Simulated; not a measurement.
## One input on several machines: PBE molecular dynamics, a 2×2×2 supercell of CsBr (Fm-3m)

The runs below are of the program on an Arm Neoverse N1 node (56 of its 64 cores, memory capped at 64 GiB); a node with four NVIDIA GB300 Max-Q cards and 144 Grace (Neoverse V2) cores; a node with four NVIDIA GB200 cards and 144 Grace (Neoverse V2) cores; a node with eight NVIDIA H100 80GB cards and 96 AMD EPYC 7R13 cores; an Intel Xeon 6975P-C node (Granite Rapids, 96 cores, 192 hardware threads, 360 GiB), one at a time and with no other job on the machine; times are wall-clock times from launch to exit. Times and memory are rounded to two significant figures, and ratios are formed from the unrounded values. A row is a single run, so small differences between rows aren't established. System services beside the runs took up to 5 cores (rounded up). Runs with a thread on every core shared the cores with them. Precision is the program's default, which can work at lower precision in parts of a run. Card memory is the largest of readings taken every 0.4 s, so short peaks can be missed, and it isn't given for runs under about 3 s. It shows what a run took, which needn't be the least that it can run in: the program holds more work at once where threads and free memory allow.

Commands are shown without the flags for output files and display.

```
atoms                                                              : 16
valence electrons                                                  : 128
cell volume                                                        : 785.1 Å³
cutoff                                                             : 600 eV
k mesh                                                             : 3×3×3
k points solved                                                    : 14
symmetry operations used (translations within a supercell counted) : 1
plane waves at Γ                                                   : 26229
dense FFT grid                                                     : 90×90×90
bands at the start                                                 : 80
spin                                                               : none
first density                                                      : atoms corrected by the program's trained network
```

Input:

```yaml
crystal:
  lattice:
    - [0.000000, 7.322070, 7.322070]
    - [7.322070, 0.000000, 7.322070]
    - [7.322070, 7.322070, 0.000000]
  atoms:
    - { symbol: Cs, position: [0.000000, 0.000000, 0.000000] }
    - { symbol: Br, position: [0.250000, 0.250000, 0.250000] }
    - { symbol: Cs, position: [0.000000, 0.000000, 0.500000] }
    # ... 12 more atoms, left out here ...
    - { symbol: Br, position: [0.750000, 0.750000, 0.750000] }
kpoints:
  mp_grid: { grid: [3, 3, 3] }
basis: { ecutwfc: 600 }
hamiltonian:
  xc: pbe
scf:
  occupations: { method: gaussian, width: 0.05 }
md: { ensemble: nvt_langevin, temperature: 300, timestep: 1.0, n_steps: 15, initial_velocities: maxwell_boltzmann, seed: 1 }
```

| machine share | command | wall time | SCF clock | outside it | CPU time | SCF iterations | steps logged | threads | the cards share | host memory (GiB) | fullest card (GiB) | remarks |
| --- | --- | --- | --- | --- | --- | --- | --- | --- | --- | --- | --- | --- |
| 1 × GB200 | dft run input.yaml --backend cuda --devices 1 | 7.4 s | 6.3 s | 1.2 s | 98 s | 63 | 16 | 72 |  | 2.2 | 20 |  |
| 1 × GB300 | dft run input.yaml --backend cuda --devices 1 | 15 s | 13 s | 1.3 s | 2.7 min | 63 | 16 | 72 |  | 2.2 | 20 | closing search 2.0 s |
| 1 × H100 | dft run input.yaml --backend cuda --devices 1 | 12 s | 9.5 s | 2.1 s | 2.0 min | 63 | 16 | 48 |  | 1.7 | 19 |  |
| 2 × GB200 | dft run input.yaml --backend cuda --devices 2 | 6.8 s | 4.8 s | 2.0 s | 90 s | 63 | 16 | 2×72 | k points | 2.8 | 11 |  |
| 2 × GB300 | dft run input.yaml --backend cuda --devices 2 | 11 s | 8.8 s | 2.1 s | 2.1 min | 63 | 16 | 2×72 | k points | 2.9 | 11 |  |
| 2 × H100 | dft run input.yaml --backend cuda --devices 2 | 9.9 s | 7.2 s | 2.6 s | 100 s | 63 | 16 | 2×48 | k points | 2.2 | 10 |  |
| 4 × H100 | dft run input.yaml --backend cuda --devices 4 | 10 s | 6.1 s | 4.0 s | 85 s | 63 | 16 | 4×24 | k points | 2.6 | 6.1 |  |
| 56 threads, Neoverse N1 | taskset -c 8-63 dft run input.yaml --backend cpu --max-ram 64GiB | 71 s | 70 s | 0.86 s | 62 min | 63 | 16 | 56 |  | 7.4 |  |  |
| 8 × H100 | dft run input.yaml --backend cuda --devices 8 | 13 s | 5.4 s | 7.1 s | 78 s | 63 | 16 | 8×8 | k points | 3.3 | 3.7 |  |

The SCF clock is the program's own. It runs from the start of the first SCF loop to the final result and holds forces, stress, later SCFs and response steps. Outside it lie start-up, exit and the set-up ahead of the first loop, which depends on the cell and the method.

SCF iterations are those that the program logged, summed over all steps and exchange cycles of a run; an SCF made in search of a lower state can go uncounted. Steps are those that the program logged, the start of a trajectory included. For molecular dynamics the program switches the space group off, so only time reversal reduces the mesh.

«closing search a s»: at the SCF's close the program searches for levels that the SCF missed, which took a s of the SCF clock (told where that is 15 % of it or more). Threads written as a×b are a pools of b host workers, as the log lists them; the log's own count of threads can differ.

The machines don't compute alike at the default precision: the logs show emulated matrix products on GB200 and GB300, and some doubles held as pairs of floats on GB300.

The runs on cards also kept host threads busy (see the CPU time), so differences between cards can come from their hosts too.

Among these rows the slowest by wall time (56 threads, Neoverse N1) takes 10 times as long as the fastest (2 × GB200). Up to 57 % of a wall time lies outside the SCF clock (8 × H100), so the wall times show the speed at the clocked work only in part. On the SCF clock alone the slowest (56 threads, Neoverse N1) takes 15 times as long as the fastest (2 × GB200).

The gap on the SCF clock between 2 × GB300 and 2 × GB200 (8.8 s against 4.8 s) wasn't traced.

The gap on the SCF clock between 1 × GB300 and 1 × GB200 (13 s against 6.3 s) wasn't traced.

Q: How long does the same input take on 96 threads, Xeon 6975P-C (dft run input.yaml --threads 96 --backend cpu)?

A: 18 s, in 63 SCF iterations, 0.25 times the time on 56 threads, Neoverse N1; peak host memory 8.2 GiB.
